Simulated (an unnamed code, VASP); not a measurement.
Two plane-wave programs on GaS

```xyz
2
Lattice="3.4768 0.0000 0.0000 0.0000 3.4768 0.0000 0.0000 0.0000 3.4768" Properties=species:S:1:pos:R:3 pbc="T T T"
Ga    1.7384    1.7384    1.7384
S     0.0000    0.0000    0.0000
```

Alike in both runs: task single point; functional PBE; k mesh 6 × 6 × 6; occupations gaussian, width 0.1 eV; no spin polarisation.

|  | VASP | unnamed code |
| --- | --- | --- |
| version | VASP 6.6.1 | unnamed code |
| potentials or method | VASP PAW PBE potentials, release 64 (Ga_d, S) | scalar-relativistic, plane waves, PAW |
| plane-wave cutoff (eV) | 520 | 420 |
| valence electrons in the cell | 19 | 19 |

```csv
,VASP,unnamed code,unnamed code less VASP
gap on the k mesh at the Fermi level (eV),none,none,-
pressure (GPa),-7.3,-7.2,+0.03
```

A gap of «none» marks a metal or a gap that the smearing closes.

Cost of the runs:

- unnamed code: 2 s of wall time on 1 thread (processor not recorded), started by `dft run input.yaml --threads 1 --pin off --max-ram 1331MiB --backend cpu --events-out ev --progress --plain --runs-dir out`.

Each run was timed once on a shared host, so it is rough. A run may also have computed things that aren't shown. The unnamed code was a development build. These times show the scale of the cost.
